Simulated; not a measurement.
**YSb under changes of volume**

One of the cells (29.647 Å³/atom); the others are scaled copies at fixed shape and fractional positions:

```
Sb Y
1.0
     0.00000    3.09500    3.09500
     3.09500    0.00000    3.09500
     3.09500    3.09500    0.00000
Sb Y
1 1
Direct
  0.00000 0.00000 0.00000
  0.50000 0.50000 0.50000
```

```yaml
Program: an electronic-structure code
Functional: PBEsol
Potentials_or_basis: all-electron LAPW, scalar-relativistic
Cutoff: 182 eV (chosen from the basis error)
Basis_error_allowed: 0.001 eV/atom
k_mesh: 8 × 8 × 8
Occupations: fermi-dirac, width 0.05 eV
Spin: no spin polarisation
```

```tsv
volume (Å³/atom)	energy over the lowest point (meV/atom)	pressure (GPa)
27.868	4.20	1.9
28.461	0.00	0.4
29.054	?	?
29.647	6.70	-2.1
30.240	16.63	-3.2
30.833	30.38	-4.2
31.426	47.55	-5.1
```

Problem. What does the run at 29.054 Å³/atom give?

Solution. Energy over the lowest point 1.00 meV/atom; pressure -0.9 GPa.

Worked out: A Birch-Murnaghan fit of order 3 (a polynomial in V^(-2/3)) to the other rows has its minimum at 28.64 Å³/atom with B0 = V·E''(V) = 66 GPa and B' = 4.1. It gives 1.00 meV/atom at 29.054 Å³/atom, against the run's 1.00, and -dE/dV = -0.9 GPa, against -0.9.

Energies are extrapolated to zero smearing.

Time and hardware: 7 timed runs behind this (PBEsol single point; inputs of 2 atoms) needed 8.5 to 9.4 s of wall time each (median 8.8 s), on one thread of Arm Neoverse V1. Launch command: `dft run input.yaml --threads 1 --pin off --max-ram 3072MiB --backend cpu --events-out ev --progress --plain --runs-dir out`. The hosts were shared with other jobs. The program was a development build.
